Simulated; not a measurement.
**CaZn2Sb2: tuning normalization**

Input of the first run (normalization auto); the others differ in this setting and in those tied to it:

The input input.yaml:

```yaml
crystal:
  lattice:
    - [4.4410005117, 0.0, 0.0]
    - [-2.2205002558, 3.8460192614, 0.0]
    - [0.0, 0.0, 27.9769104]
  atoms:
    - { symbol: Zn, position: [0.3333333333, 0.6666666666, 0.2680782078] }
    - { symbol: Sb, position: [0.6666666667, 0.3333333334, 0.2980122065] }
    - { symbol: Ca, position: [0.0, 0.0, 0.3666042838] }
    - { symbol: Sb, position: [0.3333333333, 0.6666666666, 0.4351963611] }
    - { symbol: Zn, position: [0.6666666667, 0.3333333334, 0.4651303598] }
    - { symbol: Zn, position: [0.3333333333, 0.6666666666, 0.5348696402] }
    - { symbol: Sb, position: [0.6666666667, 0.3333333334, 0.5648036389] }
    - { symbol: Ca, position: [0.0, 0.0, 0.6333957162] }
    - { symbol: Sb, position: [0.3333333333, 0.6666666666, 0.7019877935] }
    - { symbol: Zn, position: [0.6666666667, 0.3333333334, 0.7319217922] }
hamiltonian:
  xc: pbe
  pseudopotentials: { kind: paw }
kpoints:
  mp_grid: { grid: [5, 5, 1] }
scf:
  occupations: { method: methfessel_paxton, width: 0.05 }
  initial_density: { normalization: auto }
output:
  forces: true
  eigenvalues: true
```

Potentials or basis: built-in PAW.

The run is started by

```bash
$ dft run input.yaml --threads 8 --pin off --max-ram 65536MiB --backend cpu --events-out ev --progress --plain --runs-dir out
```

Hardware: 8 threads of Arm Neoverse N1.

| normalization | energy less the last converged row (meV/atom) | SCF cycles | wall time (s) | peak memory (GiB) |
| --- | --- | --- | --- | --- |
| auto | 0.00 | 9 | 3.1 | 1.2 |
| atom | 0.00 | 11 | 3.6 | 1.2 |
| cell | 0.00 | 12 | 4 | 1.2 |

Fastest here: auto (3.1 s), level within noise with atom; slowest of those that converged: cell (4 s). These are single runs, one after another on one machine, so differences under about a fifth mean little.

The run has no spin-orbit coupling, so splittings on Sb are missing.
